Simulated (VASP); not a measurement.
# GaP (F-43m) in VASP: notebook

One crystal, GaP, is run at these levels: LDA; tasks: single point.

All numbers are computed with VASP 6.6.1; they aren't measurements. Logs are shortened: lines on timing, memory, paths and dates and some standing lists are left out, and cuts for length are marked.

### Step 1. The undisturbed crystal

Symmetry: F-43m, No. 216, cubic system. Conventional cell: a = 5.451 Å, b = 5.451 Å, c = 5.451 Å, α = 90.00°, β = 90.00°, γ = 90.00°. Ga (site symmetry -43m) is surrounded by 4 P at 2.36 Å. Around P (site symmetry -43m) lie 4 Ga at 2.36 Å.

### Step 2. Single point, LDA (grid = ENCUT=400 dk=1.6 cell=3x3x2 ISMEAR=0 SIGMA=0.05 LREAL=Auto EDIFF=1e-06)

The input, INCAR:

```
PREC = Accurate
ENCUT = 400
EDIFF = 1E-6
ISMEAR = 0
SIGMA = 0.05
LREAL = Auto
LASPH = T
NELM = 120
ALGO = Fast
ISIF = 2
LWAVE = F
LCHARG = F
NBANDS = 174
```

The input, KPOINTS:

```
Automatic mesh
0
Gamma
  1 1 1
```

The input, POSCAR:

```
GaP
1.0
    0.0000000000      8.1757500000      8.1757500000
    8.1757500000      0.0000000000      8.1757500000
    5.4505000000      5.4505000000      0.0000000000
Ga P
18 18
Direct
    0.0000000000      0.0000000000      0.0000000000
    0.0000000000      0.0000000000      0.5000000000
    0.0000000000      0.3333333333      0.0000000000
    0.0000000000      0.3333333333      0.5000000000
    0.0000000000      0.6666666667      0.0000000000
    0.0000000000      0.6666666667      0.5000000000
    0.3333333333      0.0000000000      0.0000000000
    0.3333333333      0.0000000000      0.5000000000
    0.3333333333      0.3333333333      0.0000000000
    0.3333333333      0.3333333333      0.5000000000
    0.3333333333      0.6666666667      0.0000000000
    0.3333333333      0.6666666667      0.5000000000
    0.6666666667      0.0000000000      0.0000000000
    0.6666666667      0.0000000000      0.5000000000
    0.6666666667      0.3333333333      0.0000000000
    0.6666666667      0.3333333333      0.5000000000
    0.6666666667      0.6666666667      0.0000000000
    0.6666666667      0.6666666667      0.5000000000
    0.2500000000      0.2500000000      0.3750000000
    0.2500000000      0.2500000000      0.8750000000
    0.2500000000      0.5833333333      0.3750000000
    0.2500000000      0.5833333333      0.8750000000
    0.2500000000      0.9166666667      0.3750000000
    0.2500000000      0.9166666667      0.8750000000
    0.5833333333      0.2500000000      0.3750000000
    0.5833333333      0.2500000000      0.8750000000
    0.5833333333      0.5833333333      0.3750000000
    0.5833333333      0.5833333333      0.8750000000
    0.5833333333      0.9166666667      0.3750000000
    0.5833333333      0.9166666667      0.8750000000
    0.9166666667      0.2500000000      0.3750000000
    0.9166666667      0.2500000000      0.8750000000
    0.9166666667      0.5833333333      0.3750000000
    0.9166666667      0.5833333333      0.8750000000
    0.9166666667      0.9166666667      0.3750000000
    0.9166666667      0.9166666667      0.8750000000
```

Potentials or basis: VASP PAW LDA potentials, release 64 (Ga_d, P).

Launch:

```sh
cat potpaw_LDA.64/Ga_d/POTCAR potpaw_LDA.64/P/POTCAR > POTCAR
mpirun -np 1 vasp_std > vasp.out
```

OUTCAR:

```text
PREC = Accurate
   ENCUT = 400
   EDIFF = 1E-6
   ISMEAR = 0
   LREAL = Auto
   LASPH = T
   NELM = 120
   ISIF = 2

 Found      1 irreducible k-points:

 Following reciprocal coordinates:
            Coordinates               Weight
  0.000000  0.000000  0.000000      1.000000
   k-points           NKPTS =      1   k-points in BZ     NKDIM =      1   number of bands    NBANDS=    174
   number of dos      NEDOS =    301   number of ions     NIONS =     36
   total plane-waves  NPLWV = 320000
   dimension x,y,z NGX =    80 NGY =   80 NGZ =   50
   dimension x,y,z NGXF=   160 NGYF=  160 NGZF=  100
   ions per type =              18  18
   NGX,Y,Z   is equivalent  to a cutoff of  11.50, 11.50, 10.78 a.u.
   NGXF,Y,Z  is equivalent  to a cutoff of  23.01, 23.01, 21.57 a.u.
 SYSTEM =  unknown system
   PREC   = accura    normal or accurate (medium, high low for compatibility)
   ISTART =      0    job   : 0-new  1-cont  2-samecut
   ICHARG =      2    charge: 1-file 2-atom 10-const
   ISPIN  =      1    spin polarized calculation?
   LNONCOLLINEAR =      F non collinear calculations
   LSORBIT =      F    spin-orbit coupling
   LASPH  =      T    aspherical Exc in radial PAW
   ENCUT  =  400.0 eV  29.40 Ry    5.42 a.u.  18.86 18.86 12.57*2*pi/ulx,y,z
   NELM   =    120;   NELMIN=  2; NELMDL= -5     # of ELM steps
   EDIFF  = 0.1E-05   stopping-criterion for ELM
   LREAL  =      T    real-space projection
   EDIFFG = 0.1E-04   stopping-criterion for IOM
   NSW    =      0    number of steps for IOM
   IBRION =     -1    ionic relax: 0-MD 1-quasi-New 2-CG
   NFREE  =      0    steps in history (QN), initial steepest desc. (CG)
   ISIF   =      2    stress and relaxation
   ISYM   =      2    0-nonsym 1-usesym 2-fastsym
   POTIM  = 0.5000    time-step for ionic-motion
   TEBEG  =    0.0;   TEEND  =   0.0 temperature during run
   PSTRESS=    0.0 pullay stress
   NELECT =     324.0000    total number of electrons
   NUPDOWN=      -1.0000    fix difference up-down
   EMIN   =  10.00;   EMAX   =-10.00  energy-range for DOS
   EFERMI =   0.00;   METHOD = LEGACY
   ISMEAR =     0;   SIGMA  =   0.05  broadening in eV -4-tet -1-fermi 0-gaus
   EFERMI_NEDOS =   21; number of points for ismear=-14 and -15
   IALGO  =     68    algorithm
   IMIX   =      4    mixing-type and parameters
     AMIX     =   0.40;   BMIX     =  1.00
     AMIX_MAG =   1.60;   BMIX_MAG =  1.00
  volume/ion in A,a.u.               =      20.24       136.59
  Fermi-wavevector in a.u.,A,eV,Ry     =   1.249538  2.361284 21.243377  1.561344
  Thomas-Fermi vector in A             =   2.383574
   LORBIT       =      0    0 simple, 1 ext, 2 COOP (PROOUT), +10 PAW based schemes
   GGA     = CA    functional components
   LHFCALC =     F    Hartree Fock is set to
   AEXX    =    0.0000 exact exchange contribution
   IVDW    =     0    specifies the selected vdW correction
   LEPSILON=     F    determine dielectric tensor
   LRPA    =     F    only Hartree local field effects (RPA)
 non-spin polarized calculation
 RMM-DIIS sequential band-by-band and
 Gauss-broadening in eV      SIGMA  =   0.05
  energy-cutoff  :      400.00
  volume of cell :      728.65
 maximum number of plane-waves:     13261
 NGX is ok and might be reduce to    80
   NGX = 37   NGY = 37   NGZ = 25

 number of electron     324.0000079 magnetization

 Free energy of the ion-electron system (eV)
  ---------------------------------------------------
  ext. energy  EPLUGINS =         0.00000000
  ---------------------------------------------------
  free energy    TOTEN  =      -175.91884349 eV

  energy without entropy =     -175.91884349  energy(sigma->0) =     -175.91884349

 E-fermi :   4.8854     XC(G=0): -10.1337

 val. band max:        4.6441650776   @ k =   0.0000   0.0000   0.0000
 cond. band min:       6.0837256646   @ k =   0.0000   0.0000   0.0000
 fundamental gap:      1.4395605870
 Fermi energy:         4.8854365503

 k-point     1 :       0.0000    0.0000    0.0000
  band No.  band energies     occupation
      1     -10.3179      2.00000
      2     -10.3179      2.00000
      3     -10.3179      2.00000
      4     -10.3179      2.00000
      5     -10.3042      2.00000
      6     -10.3042      2.00000
[... 166 lines left out ...]
    173       6.4517      0.00000
    174       6.7857      0.00000

------------------------ aborting loop because EDIFF is reached ----------------------------------------

  FORCE on cell =-STRESS in cart. coord.  units (eV):
  Direction    XX          YY          ZZ          XY          YZ          ZX
  --------------------------------------------------------------------------------------
  -------------------------------------------------------------------------------------
  Total        1.2401435      1.2401435    -20.6050597     13.5446972      3.0547134      3.0547135
  in kB        2.7268483      2.7268483    -45.3067503     29.7823071      6.7167549      6.7167551
  external PRESSURE =     -13.2843512 kB  Pullay stress =       0.0000000 kB

 VOLUME and BASIS-vectors are now :
 -----------------------------------------------------------------------------
  energy-cutoff  :      400.00
  volume of cell :      728.65
      direct lattice vectors                 reciprocal lattice vectors
     0.000000000  8.175750000  8.175750000    -0.061156469  0.061156469  0.061156469
     8.175750000  0.000000000  8.175750000     0.061156469 -0.061156469  0.061156469
     5.450500000  5.450500000  0.000000000     0.091734703  0.091734703 -0.091734703

 POSITION                                       TOTAL-FORCE (eV/Angst)
 -----------------------------------------------------------------------------------
      0.00000      0.00000      0.00000         0.049277      0.049277      0.236153
      2.72525      2.72525      0.00000         0.049277      0.049277      0.236153
      2.72525      0.00000      2.72525         0.049277      0.049277      0.236153
      5.45050      2.72525      2.72525         0.049277      0.049277      0.236153
      5.45050      0.00000      5.45050         0.049277      0.049277      0.236153
      8.17575      2.72525      5.45050         0.049277      0.049277      0.236153
[... 28 lines left out ...]
      9.53838      9.53838     14.98888        -0.049277     -0.049277     -0.236153
     12.26363     12.26363     14.98888        -0.049277     -0.049277     -0.236153
 -----------------------------------------------------------------------------------
    total drift:                               -0.002071     -0.002071     -0.000180

  FREE ENERGIE OF THE ION-ELECTRON SYSTEM (eV)
  ---------------------------------------------------
  free  energy   TOTEN  =      -175.9188434871 eV

  energy  without entropy=     -175.9188434871  energy(sigma->0) =     -175.91884349
```

Run time: 8.8 min. Hardware: 1 thread of Intel Xeon Platinum 8259CL at 2.50GHz (Skylake/Cascade Lake), shared host; peak memory 0.51 GiB.

These settings aren't checked as converged: the numbers below hold their error.

What came out:

```
Free energy            : -175.9188 eV
Pressure               : -1.3 GPa
Band gap on the k mesh : 1.44 eV
```

Caveat: the k mesh is coarse (spacing up to 1.00 Å⁻¹), so the values aren't converged; the result breaks the symmetry of the cell; an odd mesh through Γ misses points on the zone boundary, where band edges often lie; the run breaks the cell's symmetry a little.

### Step 3. Single point, LDA (grid = ENCUT=650 dk=0.35 cell=3x3x3 ISMEAR=0 SIGMA=0.05 LREAL=Auto EDIFF=1e-07)

The input, INCAR:

```
PREC     = Accurate       # precision mode
ENCUT    = 650            # plane-wave cutoff, eV
EDIFF    = 1E-7           # SCF threshold, eV
ISMEAR   = 0              # smearing method
SIGMA    = 0.05           # smearing width, eV
LREAL    = Auto         
LASPH    = T              # aspherical terms in the spheres
NELM     = 120            # most SCF steps
ALGO     = Fast           # electronic algorithm
ISIF     = 2              # what is computed and relaxed
LWAVE    = F              # write WAVECAR
LCHARG   = F              # write CHGCAR
GGA      = CA             # functional
NBANDS   = 261            # bands
NCORE    = 1            
KPAR     = 2
```

The input, KPOINTS:

```
regular mesh
0
Gamma
  2 2 2
```

The input, POSCAR:

```
GaP
1.0
    0.0000000000      8.1757500000      8.1757500000
    8.1757500000      0.0000000000      8.1757500000
    8.1757500000      8.1757500000      0.0000000000
P Ga
27 27
Direct
    0.0000000000      0.0000000000      0.0000000000
    0.2500000000      0.2500000000      0.2500000000
    0.2500000000      0.2500000000      0.5833333333
    0.2500000000      0.2500000000      0.9166666667
    0.2500000000      0.5833333333      0.2500000000
    0.2500000000      0.5833333333      0.5833333333
    0.2500000000      0.5833333333      0.9166666667
    0.2500000000      0.9166666667      0.2500000000
    0.2500000000      0.9166666667      0.5833333333
    0.5833333333      0.2500000000      0.2500000000
    0.5833333333      0.2500000000      0.5833333333
    0.5833333333      0.2500000000      0.9166666667
    0.5833333333      0.5833333333      0.2500000000
    0.5833333333      0.5833333333      0.5833333333
    0.5833333333      0.5833333333      0.9166666667
    0.5833333333      0.9166666667      0.2500000000
    0.5833333333      0.9166666667      0.5833333333
    0.5833333333      0.9166666667      0.9166666667
    0.9166666667      0.2500000000      0.2500000000
    0.9166666667      0.2500000000      0.5833333333
    0.9166666667      0.2500000000      0.9166666667
    0.9166666667      0.5833333333      0.2500000000
    0.9166666667      0.5833333333      0.5833333333
    0.9166666667      0.5833333333      0.9166666667
    0.9166666667      0.9166666667      0.2500000000
    0.9166666667      0.9166666667      0.5833333333
    0.9166666667      0.9166666667      0.9166666667
    0.0000000000      0.0000000000      0.3333333333
    0.0000000000      0.0000000000      0.6666666667
    0.0000000000      0.3333333333      0.0000000000
    0.0000000000      0.3333333333      0.3333333333
    0.0000000000      0.3333333333      0.6666666667
    0.0000000000      0.6666666667      0.0000000000
    0.0000000000      0.6666666667      0.3333333333
    0.0000000000      0.6666666667      0.6666666667
    0.3333333333      0.0000000000      0.0000000000
    0.3333333333      0.0000000000      0.3333333333
    0.3333333333      0.0000000000      0.6666666667
    0.3333333333      0.3333333333      0.0000000000
    0.3333333333      0.3333333333      0.3333333333
    0.3333333333      0.3333333333      0.6666666667
    0.3333333333      0.6666666667      0.0000000000
    0.3333333333      0.6666666667      0.3333333333
    0.3333333333      0.6666666667      0.6666666667
    0.6666666667      0.0000000000      0.0000000000
    0.6666666667      0.0000000000      0.3333333333
    0.6666666667      0.0000000000      0.6666666667
    0.6666666667      0.3333333333      0.0000000000
    0.6666666667      0.3333333333      0.3333333333
    0.6666666667      0.3333333333      0.6666666667
    0.6666666667      0.6666666667      0.0000000000
    0.6666666667      0.6666666667      0.3333333333
    0.6666666667      0.6666666667      0.6666666667
    0.2500000000      0.9166666667      0.9166666667
```

Potentials or basis: VASP PAW LDA potentials, release 64 (P, Ga_d).

Launch:

```sh
cat potpaw_LDA.64/P/POTCAR potpaw_LDA.64/Ga_d/POTCAR > POTCAR
mpirun -np 4 vasp_std > vasp.out
```

OUTCAR:

```text
PREC = Accurate
   ENCUT = 650
   EDIFF = 1E-7
   ISMEAR = 0
   LREAL = Auto
   LASPH = T
   NELM = 120
   ISIF = 2
   GGA = CA

 ion  position               nearest neighbor table
   1  0.000  0.000  0.000-  27 2.36  25 2.36  21 2.36  54 2.36
   2  0.250  0.250  0.250-  40 2.36  37 2.36  39 2.36  31 2.36
   3  0.250  0.250  0.583-  41 2.36  38 2.36  40 2.36  32 2.36
   4  0.250  0.250  0.917-  39 2.36  36 2.36  30 2.36  41 2.36
   5  0.250  0.583  0.250-  43 2.36  40 2.36  42 2.36  34 2.36
   6  0.250  0.583  0.583-  35 2.36  41 2.36  43 2.36  44 2.36
[... 1363 lines left out ...]
  Total      -16.6349906    -16.6349906    -16.6349906      0.2700495     -0.2700495      0.2700495
  in kB      -24.3848640    -24.3848640    -24.3848640      0.3958596     -0.3958596      0.3958596
  external PRESSURE =     -24.3848640 kB  Pullay stress =       0.0000000 kB

 VOLUME and BASIS-vectors are now :
 -----------------------------------------------------------------------------
  energy-cutoff  :      650.00
  volume of cell :     1092.98
      direct lattice vectors                 reciprocal lattice vectors
     0.000000000  8.175750000  8.175750000    -0.061156469  0.061156469  0.061156469
     8.175750000  0.000000000  8.175750000     0.061156469 -0.061156469  0.061156469
     8.175750000  8.175750000  0.000000000     0.061156469  0.061156469 -0.061156469

 POSITION                                       TOTAL-FORCE (eV/Angst)
 -----------------------------------------------------------------------------------
      0.00000      0.00000      0.00000         0.074286     -0.074286     -0.074286
      4.08788      4.08788      4.08788        -0.026452      0.026452      0.026452
      6.81312      6.81312      4.08788        -0.139955     -0.109410      0.138453
      9.53838      9.53838      4.08788         0.109410      0.139955      0.138453
      6.81312      4.08788      6.81312        -0.139955      0.138453     -0.109410
      9.53837      6.81312      6.81312        -0.019126      0.019126      0.019126
[... 46 lines left out ...]
     10.90100     10.90100     10.90100         0.067899     -0.029723     -0.029723
     14.98888      9.53838      9.53838         0.114439     -0.114439     -0.114439
 -----------------------------------------------------------------------------------
    total drift:                               -0.000066      0.000041      0.000038

  FREE ENERGIE OF THE ION-ELECTRON SYSTEM (eV)
  ---------------------------------------------------
  free  energy   TOTEN  =      -278.5253601839 eV

  energy  without entropy=     -278.5157289484  energy(sigma->0) =     -278.52054457
```

stdout:

```text
POSCAR found type information on POSCAR P Ga
 POSCAR found :  2 types and      54 ions
 scaLAPACK will be used
 LDA part: xc-table for (Slater(with rela. corr.)+CA(PZ))
 , standard interpolation
 -----------------------------------------------------------------------------
|                                                                             |
|           W    W    AA    RRRRR   N    N  II  N    N   GGGG   !!!           |
|           W    W   A  A   R    R  NN   N  II  NN   N  G    G  !!!           |
|           W    W  A    A  R    R  N N  N  II  N N  N  G       !!!           |
|           W WW W  AAAAAA  RRRRR   N  N N  II  N  N N  G  GGG   !            |
|           WW  WW  A    A  R   R   N   NN  II  N   NN  G    G                |
|           W    W  A    A  R    R  N    N  II  N    N   GGGG   !!!           |
|                                                                             |
|     The number of bands has been changed from the values supplied in        |
|     The orbitals not found in the WAVECAR file will be initialized with     |
|     random numbers, which is usually adequate. For correlated               |
|     calculations, however, you should redo the groundstate calculation.     |
|     I found NBANDS = 261. Now, NBANDS = 262.                                |
|                                                                             |
 -----------------------------------------------------------------------------

 POSCAR, INCAR and KPOINTS ok, starting setup
 FFT: planning ... GRIDC
 FFT: planning ... GRID_SOFT
 FFT: planning ... GRID
 WAVECAR not read
 entering main loop
WARNING in EDDRMM: call to ZHEGV failed, returncode =   8  4    123
```

Wall time 27 min (4 MPI ranks of Intel Xeon Platinum 8559C (Emerald Rapids), shared host); peak memory 1.1 GiB.

Results:

| Property | Result |
| --- | --- |
| Free energy | -278.5254 eV |
| Pressure | -2.4 GPa |
| Largest force | 0.708 eV/Å |
| Band gap on the k mesh | none (metal or under the smearing width) |

Forces in eV/Å, atoms in the order of the input:
```
P    0.074 -0.074 -0.074
P   -0.026  0.026  0.026
P   -0.140 -0.109  0.138
P    0.109  0.140  0.138
P   -0.140  0.138 -0.109
P   -0.019  0.019  0.019
P   -0.138  0.140 -0.109
P    0.109  0.138  0.140
P   -0.138 -0.109  0.140
P   -0.046  0.031  0.031
P   -0.016  0.016  0.014
P   -0.031  0.046  0.031
P   -0.016  0.014  0.016
P   -0.014  0.016  0.016
P   -0.138  0.138 -0.010
P   -0.031  0.031  0.046
P   -0.138 -0.010  0.138
P    0.010  0.138  0.138
P   -0.002 -0.070 -0.070
P    0.070  0.002 -0.070
P   -0.246  0.246 -0.617
P    0.070 -0.070  0.002
P    0.193 -0.028 -0.028
P    0.028 -0.193 -0.028
P   -0.246 -0.617  0.246
P    0.028 -0.028 -0.193
P    0.617  0.246  0.246
Ga  -0.022  0.190  0.420
Ga  -0.190  0.022  0.420
Ga  -0.022  0.420  0.190
Ga  -0.078  0.078  0.078
Ga  -0.420  0.022  0.190
Ga  -0.190  0.420  0.022
Ga  -0.420  0.190  0.022
Ga  -0.068  0.068  0.068
Ga   0.269 -0.052 -0.052
Ga   0.064 -0.064 -0.282
Ga   0.052 -0.269 -0.052
Ga   0.064 -0.282 -0.064
Ga   0.282 -0.064 -0.064
Ga   0.038 -0.038 -0.098
Ga   0.052 -0.052 -0.269
Ga   0.038 -0.098 -0.038
Ga   0.098 -0.038 -0.038
Ga   0.100 -0.133 -0.133
Ga   0.133 -0.100 -0.133
Ga   0.030 -0.030 -0.068
Ga   0.133 -0.133 -0.100
Ga   0.048 -0.007 -0.007
Ga   0.007 -0.048 -0.007
Ga   0.030 -0.068 -0.030
Ga   0.007 -0.007 -0.048
Ga   0.068 -0.030 -0.030
Ga   0.114 -0.114 -0.114
```

Levels at points of the mesh, in eV from the Fermi level:
```csv
k point,band 240,band 241,band 242,band 243,band 244,band 245,band 246,band 247
"(0.00, 0.00, 0.00)",-0.90,-0.63,-0.28,0.02,0.02,0.58,0.58,0.91
"(0.50, 0.00, 0.00)",-1.11,-1.11,-0.21,-0.21,0.01,0.97,0.97,0.99
"(0.00, 0.50, 0.00)",-1.00,-0.99,-0.86,-0.17,0.25,1.02,1.09,1.19
"(0.50, 0.50, 0.00)",-1.17,-1.14,-0.77,-0.34,0.46,0.83,1.21,1.34
```

### Step 4. The reference run

An earlier run on the cell as given: functional PBE; potentials or basis VASP PAW PBE potentials, release 64 (Ga_d, P); cutoff 520 eV; k mesh 8 × 8 × 8; occupations fermi-dirac, width 0.05 eV; no spin polarisation.

- Pressure: 2.5 GPa
- Band gap on the k mesh: 1.64 eV, indirect (least direct gap 1.83 eV)
